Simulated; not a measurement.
TiNi:

```
CELL_PARAMETERS angstrom
4.08604 0.00000 0.00000
0.00000 2.85620 0.00000
0.00000 0.00000 4.58676
ATOMIC_POSITIONS crystal
Ni 0.75000 0.00000 0.82097
Ni 0.25000 0.00000 0.17903
Ti 0.75000 0.50000 0.27441
Ti 0.25000 0.50000 0.72559
```

The cell comes from a database or a generator and needn't be the stable form of this composition.

Program: an electronic-structure code. Alike in all runs: potentials or basis all-electron LAPW, scalar-relativistic; spin collinear, ferromagnetic start; cell as given; k mesh 7 × 9 × 6; smearing fermi-dirac 0.05 eV.

Order these runs on this cell by their pressure, lowest first.
A. level r2SCAN; cutoff (eV) 273; basis error allowed 0.002 eV/atom
B. level LDA; cutoff (eV) 272; basis error allowed 0.002 eV/atom
C. level PBEsol; cutoff (eV) 294; basis error allowed 0.001 eV/atom

B (-8.5 GPa), C (-2.9 GPa), A (0.0 GPa).

Not every run made on this cell is shown here.

Timing: 3 timed runs behind this (inputs of 4 atoms) took 26 to 45 s of wall time each, on 4 threads of Arm Neoverse V1 or Intel Xeon 6975P-C (Granite Rapids). The hosts were shared, so the times are rough. The program was a development build.
